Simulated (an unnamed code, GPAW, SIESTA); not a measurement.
# ZrSnTe: programs and potentials compared

```
Te Sn Zr
1.0
     4.09708    0.00000    0.00000
     0.00000    4.09708    0.00000
     0.00000    0.00000    8.78584
Te Sn Zr
2 2 2
Direct
  0.00000 0.50000 0.38059
  0.50000 0.00000 0.61941
  0.50000 0.50000 0.00000
  0.00000 0.00000 0.00000
  0.00000 0.50000 0.73643
  0.50000 0.00000 0.26357
```

The cell comes from a database or a generator and needn't be the stable form of this composition.

Alike in all runs: task single point; functional PBEsol; k mesh 7 × 7 × 3; occupations fermi-dirac, width 0.05 eV; no spin polarisation; no spin-orbit coupling. Pressure is positive in compression and, in plane waves, holds the error of the finite cutoff.

| program and potentials | plane-wave cutoff (eV) | notes | pressure (GPa) | largest force (eV/Å) |
| --- | --- | --- | --- | --- |
| unnamed code, all-electron LAPW, scalar-relativistic | - | - | ? | ? |
| SIESTA, files PseudoDojo sr-pbesol-0.4.1-standard, DZP (energy shift 0.003 Ry; two zetas on semicore shells) | - | atomic basis; 14 valence electrons an atom on average | -2.10 | 0.057 |
| GPAW, PAW data sets generated for this functional | 600 | 10.67 valence electrons an atom on average | -3.70 | 0.060 |

**Question.** Estimate from the other rows what the run with the unnamed code, all-electron LAPW, scalar-relativistic gave.

**Answer.** Pressure -3.24 GPa; largest force 0.050 eV/Å. The other rows, which needn't bracket it: pressure -3.70 to -2.10; largest force 0.057 to 0.060.

Wall time with 6 atoms in the input: PBEsol single point in the unnamed code, 16 s on 4 threads of Arm Neoverse V2. The hosts were shared with other jobs. The unnamed code was a development build.
